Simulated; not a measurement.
Sensitivity of the gradients in CdS with a Cd vacancy to the input

Cell: a supercell of CdS (wurtzite type, P6_3mc) built from a structure deposited in the COD, with all atoms left at the host's positions.

Space group P3m1 (No. 156); a = 8.3000, c = 13.4740 Å, γ = 120.00°.

```
site  Wyckoff  site symmetry       x       y       z
 Cd1       1a            3m.  0.0000  0.0000  0.5000
 Cd2       3d            .m.  0.0000  0.5000  0.0000
 Cd3       3d            .m.  0.0000  0.5000  0.5000
 Cd8       3d            .m.  0.1667  0.8333  0.2500
 Cd9       3d            .m.  0.1667  0.8333  0.7500
Cd14       1c            3m.  0.6667  0.3333  0.2500
Cd15       1c            3m.  0.6667  0.3333  0.7500
 S16       1a            3m.  0.0000  0.0000  0.1875
 S17       1a            3m.  0.0000  0.0000  0.6875
 S18       3d            .m.  0.0000  0.5000  0.1875
 S19       3d            .m.  0.0000  0.5000  0.6875
 S24       3d            .m.  0.1667  0.8333  0.4375
 S25       3d            .m.  0.1667  0.8333  0.9375
 S30       1c            3m.  0.6667  0.3333  0.4375
 S31       1c            3m.  0.6667  0.3333  0.9375
```

One atom of each set is listed.

Reference run. Level of theory: DFT, PBE, plane waves and PAW, scalar-relativistic, 420 eV cutoff, Γ-centred 3×3×2 k-points, Fermi–Dirac smearing 0.01 eV, cell charge -2.

(1) The input is changed as follows: `hamiltonian.pseudopotentials`: {kind: paw} → {kind: paw, source: dft}. What happens to V_zz (10²¹ V/m²) and η?

## Answers

(1) 

```tsv
site	V_zz reference	η reference	V_zz changed	η changed
Cd1	-1.84	0.00	-1.91	0.00
Cd2	3.91	0.41	4.07	0.41
Cd3	-1.41	0.24	-1.47	0.24
Cd8	-2.89	0.28	-3.05	0.30
Cd9	-4.47	0.19	-4.71	0.18
Cd14	1.09	0.00	1.16	0.00
Cd15	-1.77	0.00	-1.86	0.00
S16	-8.01	0.00	-8.01	0.00
S17	0.53	0.00	0.53	0.00
S19	0.93	0.37	0.93	0.37
S25	-10.61	0.28	-10.61	0.28
S31	2.67	0.00	2.67	0.00
```

The largest change of V_zz is on Cd9, from -4.47 to -4.71. In per cent, |V_zz| changes by +4 to +6 on Cd, 0 to +1 on S (all sites that start above 0.5). The table leaves out 3 of the 15 sites, with |V_zz| up to 1.34; their tensors move by 0.01 at most along any direction. The statements above cover all sites. The cutoff that the program takes moves with it, from 420 to 520 eV. The changed run reads another set of PAW files. SCF iterations: 10 and 10.

On the reference run: The defect repeats with the cell of 31 atoms, so it feels its images: sites between two images don't show the values beside a lone defect, and zeros or small values of η there can come from the images' arrangement. Cd and S carry a gradient in the pure host already, so the values there aren't the defect's effect alone. A uniform background compensates the cell's charge. Without spin–orbit coupling (the program notes it for Cd) the gradients can shift by some per cent, and by up to a factor of two as the program warns. With a gap of 0.3 eV on this mesh, small gradients can still move by 0.1 × 10²¹ V/m² or more as the k-mesh gets denser. The neighbours have not yet relaxed around the defect (largest force 0.90 eV/Å), and relaxing can change the values around it severalfold.

Run times: of two timed runs behind this (inputs of 31 atoms), the shorter needed 57 s of wall time and the longer 84 s, on 4 threads of Arm Neoverse V1. Launch command: `dft run input.yaml --threads 4 --pin off --max-ram 8192MiB --backend cpu --events-out ev --progress --plain --runs-dir out`. The machines were shared with other jobs. The program was a development build.
